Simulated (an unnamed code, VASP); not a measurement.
ZrB: VASP beside the unnamed code

```xyz
2
Lattice="0.0000 2.3094 2.3094 2.3094 0.0000 2.3094 2.3094 2.3094 0.0000" Properties=species:S:1:pos:R:3 pbc="T T T"
Zr    0.0000    0.0000    0.0000
B     2.3094    2.3094    2.3094
```

Alike in both runs: task single point; functional BLYP; k mesh 10 × 10 × 10; occupations methfessel-paxton of order 1, width 0.1 eV; non-collinear spin, spin-orbit coupling.

|  | VASP | unnamed code |
| --- | --- | --- |
| version | VASP 6.6.1 | unnamed code |
| potentials or method | VASP PAW PBE potentials, release 64 (Zr_sv, B) | unnamed-code PAW |
| plane-wave cutoff (eV) | 520 | 420 |
| valence electrons in the cell | 15 | 15 |

```tsv
	VASP	unnamed code	unnamed code less VASP
gap on the k mesh at the Fermi level (eV)	none	none	-
net moment per atom (μB)	0.00	0.00	0.000
```

A gap of «none» marks a metal or a gap that the smearing closes. With one functional, cell and mesh, what is left measures potentials, basis and numerics.

Run times:

|  | VASP | unnamed code |
| --- | --- | --- |
| wall time | not given | 5 s |
| run on | 1 core | 1 thread |
| processor | AMD EPYC 9R45 (Zen 5) | Arm Neoverse V1 |
| launch command | `mpirun -np 1 vasp_ncl > vasp.out` | `dft run input.yaml --threads 1 --pin off --max-ram 2560MiB --backend cpu --events-out ev --progress --plain --runs-dir out` |

Each time is that of a single run on a host shared with other jobs, which can slow it. A time includes anything else that the run computed. The unnamed code was a development build. These times show the scale of the cost.
